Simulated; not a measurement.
Crystal: EuTiO3.

```
Eu Ti O
1.0
     3.90500    0.00000    0.00000
     0.00000    3.90500    0.00000
     0.00000    0.00000    3.90500
Eu Ti O
1 1 3
Cartesian
  0.0000 0.0000 0.0000
  1.9525 1.9525 1.9525
  1.9525 0.0000 1.9525
  0.0000 1.9525 1.9525
  1.9525 1.9525 0.0000
```

Base run:

```yaml
Program: an electronic-structure code
Functional: PBEsol
Potentials_or_basis: all-electron LAPW, scalar-relativistic
Cutoff: 377 eV
Density_cutoff: 1508 eV
Basis_error_allowed: 0.002 eV/atom
k_mesh: 7 × 7 × 7
Occupations: fermi-dirac, width 0.05 eV
Spin: collinear spin, ferromagnetic start
Starting_moments: "[7.0, 1.0, 0.0, 0.0, 0.0] μB"
```

Its results: pressure -3.9 GPa; net moment 6.86 μB per cell; site moments Eu +6.63; Ti +0.08; O -0.02 μB.

Task: The run is repeated on the same cell with these changes: functional from PBEsol to r2SCAN. What comes out?

Result: Pressure -0.9 GPa; net moment 6.92 μB per cell; site moments Eu +6.70; Ti +0.10; O -0.02 μB.

Caveats: an open f shell can end in a state above the lowest; a cell with one magnetic atom can't hold antiferromagnetic order, which such compounds often take.

Not every run made on this cell is shown here.

Wall-clock times with 5 atoms in the input: PBEsol band structure, 1.7 min; r2SCAN band structure, 2.7 min. They ran on 4 threads of Intel Xeon at 2.5 GHz (Skylake/Cascade Lake). This isn't a like-for-like benchmark. The hosts were shared with other jobs. The program was a development build.
